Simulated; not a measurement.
## HfBe2: what symmetry allows forces and stress to be

```yaml
crystal:
  lattice:
    - [4.03817, 0.00000, 0.00000]
    - [-2.01909, 3.49716, 0.00000]
    - [0.00000, 0.00000, 3.19671]
  atoms:
    - { symbol: Hf, position: [0.00000, 0.00000, 0.95760] }
    - { symbol: Be, position: [0.33333, 0.66667, 0.50917] }
    - { symbol: Be, position: [0.66667, 0.33333, 0.53322] }
```

All numbers below come from DFT PBEsol, scalar-relativistic, plane waves, PAW.

Cutoff 420 eV; k points 12×12×12 on the computed 3-atom cell (Γ-centred); Gaussian smearing, width 0.10 eV; no spin polarisation.

This distorted cell has space group P3m1, with 6 operations.

**Question.** Without a calculation: in which directions can each atom feel a force?

**Answer.** A force must be left unchanged by every operation that keeps its atom in place, so it lies in the space that those operations leave fixed. Atoms that the group maps onto each other feel forces of one size.
```csv
atom,site symmetry,operations at the site,equivalent to atom,allowed force (Cartesian)
Hf1,3m.,6,1,"along (0.00, 0.00, 1.00)"
Be2,3m.,6,2,"along (0.00, 0.00, 1.00)"
Be3,3m.,6,3,"along (0.00, 0.00, 1.00)"
```

That leaves 3 independent force components of 9, tied by 1 condition that the forces sum to zero, so 2 remain. A relaxation in this cell that keeps the symmetry moves the atoms in these directions alone.

**Question.** And the stress tensor?

**Answer.** It must be invariant under the point group, which leaves 2 independent components: yz, xz, xy vanish; xx = yy.

**Question.** Do the computed values obey this?

**Answer.** Yes. Forces (eV/Å):
```
Hf1  0.000  0.000  1.043
Be2  0.000  0.000 -0.317
Be3  0.000  0.000 -0.726
```

Stress (GPa, compression positive, xx yy zz yz xz xy): -15.54 -15.54 -11.21 0.00 0.00 0.00. The program imposes the same operations on density, forces and stress, so this confirms the analysis and is no independent test of the calculation.

Spin–orbit coupling is left out, which can shift energies with elements as heavy as these.

Timing: the PBEsol single point behind this (3 atoms in its input) took 24 s of wall time on one thread (processor not recorded). Launch command: `dft run input.yaml --threads 1 --pin off --max-ram 1331MiB --backend cpu --events-out ev --progress --plain --runs-dir out`. The program was a development build.
